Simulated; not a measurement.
# Ni3Sb: starts and ends of a spin-polarised SCF, part 2 of 2

Wanted: the lowest electronic state of Ni3Sb in this cell. One SCF may end in a higher state, so several starts are tried. System: Ni3Sb, the deposited crystal structure (space group Pmmn); the cell holds 8 atoms. Source: COD entry 1537947.

DFT PBE, PAW, plane waves, scalar-relativistic.

**3. Opposed moments +-+-++, plain SCF**

input.yaml

```yaml
crystal:
  lattice:
    - [4.301, 0.0, 0.0]
    - [0.0, 5.35, 0.0]
    - [0.0, 0.0, 4.526]
  atoms:
    - { symbol: Sb, position: [0.0, 0.0, 0.67] }
    - { symbol: Sb, position: [0.5, 0.5, 0.33] }
    - { symbol: Ni, position: [0.0, 0.25, 0.167], spin: 2.0 }
    - { symbol: Ni, position: [0.0, 0.75, 0.167], spin: -2.0 }
    - { symbol: Ni, position: [0.5, 0.75, 0.833], spin: 2.0 }
    - { symbol: Ni, position: [0.5, 0.25, 0.833], spin: -2.0 }
    - { symbol: Ni, position: [0.5, 0.0, 0.33], spin: 2.0 }
    - { symbol: Ni, position: [0.0, 0.5, 0.67], spin: 2.0 }
magnetization:
  spin_polarized: true
hamiltonian:
  xc: pbe
  pseudopotentials: { kind: paw }
basis:
  ecutwfc: 420
kpoints:
  mp_grid: { grid: [5, 4, 5] }
scf:
  occupations: { method: fermi_dirac, width: 0.05 }
  lower_state_search: "off"
output:
  forces: true
  stress: true
  write_density: true
  write_potential: true
  elf: true
  volumetric_format: npy
```

On the command line:

```bash
> dft run input.yaml --threads 2 --pin off --max-ram 5120MiB --backend cpu --events-out ev --progress --plain --runs-dir out
```

Output, shortened:

```text
[... 12 lines as in an earlier run ...]
Symmetry: 4 space group operations
Space group: Pmn21 (ITA 31), of the structure as read, at distance tolerance 4.7e-5 Å
Magnetic group: BNS 31.123 (UNI 221), of the structure as read, at distance tolerance 4.7e-5 Å
k-points: 27 of 100 (time reversal used)
[... 6 lines as in an earlier run ...]
Starting moments: Σ|m| = 12 μB on 6 of 8 sites
[... 2 lines as in an earlier run ...]
SCF iter   1: F=—  HF=-48008.184772 eV  |F-HF|=—  |Δ(HF+E_count)|=         —  Δρ=1.95e-1 (↑1.50e-1 ↓1.95e-1)  dr2=1.89e1  dr2_m=2.37e1  M=0.798 μB ∫|m|=3.348 μB  β_m=0.30  ethr=3.10e-3  ⟨swp⟩=5.9  Hψ=18313  notcnv=0  defer=67
[...]
[... 1 line as in an earlier run ...]
[...]
[... 1 line as in an earlier run ...]
[...]
SCF iter  20: F=-48008.372612 eV  HF=-48008.372612 eV  |F-HF|=5.02e-10  |Δ(HF+E_count)|=   5.05e-9  Δρ=6.66e-7 (↑4.21e-7 ↓6.66e-7)  dr2=6.04e-10  dr2_m=4.46e-11  M=-0.000 μB ∫|m|=0.000 μB  ethr=1.82e-11  ⟨swp⟩=5.9  Hψ=25627  notcnv=0
WARN: the starting moments were not kept: the SCF closed with an absolute magnetisation of 1.6e-5 μB, where they sum to 12 μB in size (6 sites). That is at most 0.1 of that sum. Measured as dr2_m measures the in/out step, that magnetisation stands 1.3e-10 eV from none, at or under the [...]
SCF converged after 20 iterations
Magnetization: -0.0000 μB (69.0000 up, 69.0000 down)
Absolute magnetization: 0.0000 μB (∫|ρ↑−ρ↓|, with the PAW one-centre terms)
Spin contamination: 0.0000 ħ² per cell (⟨S²⟩ above its minimum at these occupations)
[...]
Free energy (F): -48008.372612 eV
[...]
E sigma→0 (E₀):  -48008.349872 eV
Entropy (-TS):   -0.045481 eV (-5.685 meV/atom)
Fermi energy:    17.951031 eV
[... 35 lines left out: energy terms, forces, stress, bands ...]
```

Wall time 84 s (2 threads of Arm Neoverse V1, shared host); peak memory 0.64 GiB.

The run ends in the same state as step 2 (non-magnetic); it took 20 iterations.

**4. No spin polarisation**

input.yaml

```yaml
crystal:
  lattice:
    - [4.301, 0.0, 0.0]
    - [0.0, 5.35, 0.0]
    - [0.0, 0.0, 4.526]
  atoms:
    - { symbol: Sb, position: [0.0, 0.0, 0.67] }
    - { symbol: Sb, position: [0.5, 0.5, 0.33] }
    - { symbol: Ni, position: [0.0, 0.25, 0.167] }
    - { symbol: Ni, position: [0.0, 0.75, 0.167] }
    - { symbol: Ni, position: [0.5, 0.75, 0.833] }
    - { symbol: Ni, position: [0.5, 0.25, 0.833] }
    - { symbol: Ni, position: [0.5, 0.0, 0.33] }
    - { symbol: Ni, position: [0.0, 0.5, 0.67] }
hamiltonian:
  xc: pbe
  pseudopotentials: { kind: paw }
basis:
  ecutwfc: 420
kpoints:
  mp_grid: { grid: [5, 4, 5] }
scf:
  occupations: { method: fermi_dirac, width: 0.05 }
  lower_state_search: "off"
output:
  forces: true
  stress: true
  write_density: true
  write_potential: true
  elf: true
  volumetric_format: npy
```

On the command line:

```bash
> dft run input.yaml --threads 2 --pin off --max-ram 5120MiB --backend cpu --events-out ev --progress --plain --runs-dir out
```

Output, shortened:

```text
[... 11 lines as in an earlier run ...]
Bands: 83, of which v1, the nominal top of the filled ones, is band 69 counted from 1 (68 counted from 0)
[... 8 lines as in an earlier run ...]
[...]
[... 2 lines as in an earlier run ...]
SCF iter   1: F=—  HF=-48008.375036 eV  |F-HF|=—  |Δ(HF+E_count)|=         —  Δρ=7.44e-3  dr2=3.74e-2  ethr=1.77e-3  ⟨swp⟩=5.9  Hψ=8276  notcnv=0  defer=6
[...]
SCF iter   7: F=-48008.372612 eV  HF=-48008.372612 eV  |F-HF|=4.78e-8  |Δ(HF+E_count)|=   7.92e-8  Δρ=8.22e-6  dr2=7.35e-8  ethr=7.25e-11  ⟨swp⟩=11.7  Hψ=18827  notcnv=0
[...]
SCF converged after 7 iterations
Free energy (F): -48008.372612 eV
[...]
E sigma→0 (E₀):  -48008.349872 eV
Entropy (-TS):   -0.045481 eV (-5.685 meV/atom)
Fermi energy:    17.951027 eV
[... 35 lines left out: energy terms, forces, stress, bands ...]
```

Wall time 11 s (2 threads of Arm Neoverse V1, shared host); peak memory 0.52 GiB.

Nothing new: the 7 iterations lead to the state found in step 2 (non-magnetic).

**5. Spin on, no moments given (the program may seed its own), plain SCF**

input.yaml: that of step 4 with these lines changed.

```diff
@@ -27,5 +27,3 @@
   stress: true
-  write_density: true
-  write_potential: true
-  elf: true
-  volumetric_format: npy
+magnetization:
+  spin_polarized: true
```

On the command line:

```bash
> dft run input.yaml --threads 2 --pin off --max-ram 5120MiB --backend cpu --events-out ev --progress --plain --runs-dir out
```

Output, shortened:

```text
[... 20 lines as in an earlier run ...]
[...]
[... 2 lines as in an earlier run ...]
SCF iter   1: F=—  HF=-48013.973894 eV  |F-HF|=—  |Δ(HF+E_count)|=         —  Δρ=9.65e-2 (↑9.65e-2 ↓9.65e-2)  dr2=3.32e1  dr2_m=0.00e0  M=0.000 μB ∫|m|=0.000 μB  β_m=0.30  ethr=3.10e-3  ⟨swp⟩=5.9  Hψ=8085  notcnv=0  defer=9
[...]
[... 1 line as in an earlier run ...]
[...]
SCF iter  19: F=-48008.372612 eV  HF=-48008.372612 eV  |F-HF|=4.21e-9  |Δ(HF+E_count)|=   1.34e-8  Δρ=1.27e-6 (↑1.27e-6 ↓1.27e-6)  dr2=5.41e-9  dr2_m=0.00e0  M=0.000 μB ∫|m|=0.000 μB  ethr=7.25e-11  ⟨swp⟩=3.5  Hψ=6127  notcnv=0
[...]
SCF converged after 19 iterations
Magnetization: 0.0000 μB (69.0000 up, 69.0000 down)
Absolute magnetization: 0.0000 μB (∫|ρ↑−ρ↓|)
Spin contamination: 0.0000 ħ² per cell (⟨S²⟩ above its minimum at these occupations)
Per-site moments (μB) at R_I (Å): [(0.0, 1.0795216881409992), (0.0, 1.0795216881409992), (0.0, 1.0795216881409992), (0.0, 1.0795216881409992), (0.0, 1.0795216881409992), (0.0, 1.0795216881409995), (0.0, 1.0795216881409995), (0.0, 1.0795216881409992)]
Free energy (F): -48008.372612 eV
[...]
E sigma→0 (E₀):  -48008.349872 eV
Entropy (-TS):   -0.045481 eV (-5.685 meV/atom)
Fermi energy:    17.951030 eV
[... 30 lines left out: energy terms, forces, stress ...]
```

Run time: 23 s. Hardware: 2 threads of Arm Neoverse V1, shared host; peak memory 0.63 GiB.

The run ends in the same state as step 2 (non-magnetic); it took 19 iterations.

**6. Parallel moments scaled by 1.5, plain SCF**

input.yaml

```yaml
crystal:
  lattice:
    - [4.301, 0.0, 0.0]
    - [0.0, 5.35, 0.0]
    - [0.0, 0.0, 4.526]
  atoms:
    - { symbol: Sb, position: [0.0, 0.0, 0.67] }
    - { symbol: Sb, position: [0.5, 0.5, 0.33] }
    - { symbol: Ni, position: [0.0, 0.25, 0.167], spin: 3.0 }
    - { symbol: Ni, position: [0.0, 0.75, 0.167], spin: 3.0 }
    - { symbol: Ni, position: [0.5, 0.75, 0.833], spin: 3.0 }
    - { symbol: Ni, position: [0.5, 0.25, 0.833], spin: 3.0 }
    - { symbol: Ni, position: [0.5, 0.0, 0.33], spin: 3.0 }
    - { symbol: Ni, position: [0.0, 0.5, 0.67], spin: 3.0 }
magnetization:
  spin_polarized: true
hamiltonian:
  xc: pbe
  pseudopotentials: { kind: paw }
basis:
  ecutwfc: 420
kpoints:
  mp_grid: { grid: [5, 4, 5] }
scf:
  occupations: { method: fermi_dirac, width: 0.05 }
  lower_state_search: "off"
output:
  forces: true
  stress: true
```

On the command line:

```bash
> dft run input.yaml --threads 2 --pin off --max-ram 5120MiB --backend cpu --events-out ev --progress --plain --runs-dir out
```

Output, shortened:

```text
[... 11 lines as in an earlier run ...]
Bands: 94, of which v1, the nominal top of the filled ones, is band 69 counted from 1 (68 counted from 0)
[... 10 lines as in an earlier run ...]
Starting moments: Σ|m| = 18 μB on 6 of 8 sites
[... 2 lines as in an earlier run ...]
SCF iter   1: F=—  HF=-48002.966379 eV  |F-HF|=—  |Δ(HF+E_count)|=         —  Δρ=2.85e-1 (↑1.74e-1 ↓2.85e-1)  dr2=1.29e1  dr2_m=4.97e1  M=4.236 μB ∫|m|=4.941 μB  β_m=0.30  ethr=3.10e-3  ⟨swp⟩=5.9  Hψ=19349  notcnv=0  defer=31
[...]
[... 1 line as in an earlier run ...]
[...]
spin-set hold released at iteration 9 (site moments contracting): the magnetisation degrees of freedom join the quasi-Newton model from the next iteration; the mixer history was flushed
[...]
SCF iter  22: F=-48008.372612 eV  HF=-48008.372612 eV  |F-HF|=1.32e-9  |Δ(HF+E_count)|=  4.29e-10  Δρ=7.84e-7 (↑7.84e-7 ↓6.78e-7)  dr2=1.36e-9  dr2_m=5.44e-11  M=-0.000 μB ∫|m|=0.000 μB  ethr=2.00e-12  ⟨swp⟩=1.2  Hψ=9650  notcnv=0
WARN: the starting moments were not kept: the SCF closed with an absolute magnetisation of 1.7e-5 μB, where they sum to 18 μB in size (6 sites). That is at most 0.1 of that sum. Measured as dr2_m measures the in/out step, that magnetisation stands 1.4e-10 eV from none, at or under the [...]
SCF converged after 22 iterations
Magnetization: -0.0000 μB (69.0000 up, 69.0000 down)
Absolute magnetization: 0.0000 μB (∫|ρ↑−ρ↓|, with the PAW one-centre terms)
Spin contamination: 0.0000 ħ² per cell (⟨S²⟩ above its minimum at these occupations)
[...]
Free energy (F): -48008.372612 eV
[...]
E sigma→0 (E₀):  -48008.349872 eV
Entropy (-TS):   -0.045481 eV (-5.685 meV/atom)
Fermi energy:    17.951017 eV
[... 30 lines left out: energy terms, forces, stress ...]
```

It took 42 s on 2 threads of Arm Neoverse V1, shared host; peak memory 0.67 GiB.

The run ends in the same state as step 2 (non-magnetic); it took 22 iterations.

**7. All ends together**

```csv
step,iterations,state,moments of Ni3 Ni4 Ni5 Ni6 Ni7 Ni8 (μB),total (μB),gap (eV),pressure (GPa),above lowest (meV/atom)
2,17,1,0.00 0.00 0.00 0.00 0.00 0.00,0.00,none,-0.4,0.0
3,20,1,0.00 0.00 0.00 0.00 0.00 0.00,0.00,none,-0.4,0.0
4,7,1,0.00 0.00 0.00 0.00 0.00 0.00,0.00,none,-0.4,0.0
5,19,1,0.00 0.00 0.00 0.00 0.00 0.00,0.00,none,-0.4,0.0
6,22,1,0.00 0.00 0.00 0.00 0.00 0.00,0.00,none,-0.4,0.0
```

States are numbered from the lowest. Starts by step: 2 parallel moments, plain SCF; 3 opposed moments +-+-++, plain SCF; 4 no spin polarisation; 5 spin on, no moments given (the program may seed its own), plain SCF; 6 parallel moments scaled by 1.5, plain SCF.

The 5 runs of this session took 3.3 min in all, from 11 s to 84 s each.

Decimal logarithm of the largest residual (eV) by iteration, counted through all cycles of a run:

```
iteration  step 2  step 3  step 4  step 5  step 6
        1     1.4     1.4    -1.4     1.5     1.7
        2     1.2     1.3    -2.2     0.5     1.4
        3     1.1     1.1    -3.4     0.4     1.2
        4     1.9     1.8    -4.6     1.1     0.9
        5     0.4     0.3    -5.0     0.5     0.7
        7    -0.9    -0.6    -7.1     1.2     0.4
        9    -2.0    -1.7       -    -0.8     0.1
       11    -3.1    -3.3       -    -2.2     0.0
       12    -4.6    -4.4       -    -2.9    -1.1
       14    -5.1    -4.5       -    -3.3    -2.9
       16    -6.1    -5.3       -    -5.9    -4.2
       18       -    -7.6       -    -6.7    -5.4
       20       -    -9.2       -       -    -6.5
       22       -       -       -       -    -8.9
```

**8. Summary of results**

What follows sums up all 2 parts.

| quantity | value |
| --- | --- |
| distinct states | 1 from 5 converged runs |
| lowest state | non-magnetic |
| total moment | 0.00 μB per cell |
| gap on the k-mesh | none |
| pressure | -0.4 GPa |
| largest force | 0.359 eV/Å |

5 runs converged, all to one state. Spin polarisation gains nothing here: every starting moment dies out. These are lowest states among those tried, not proven ground states.
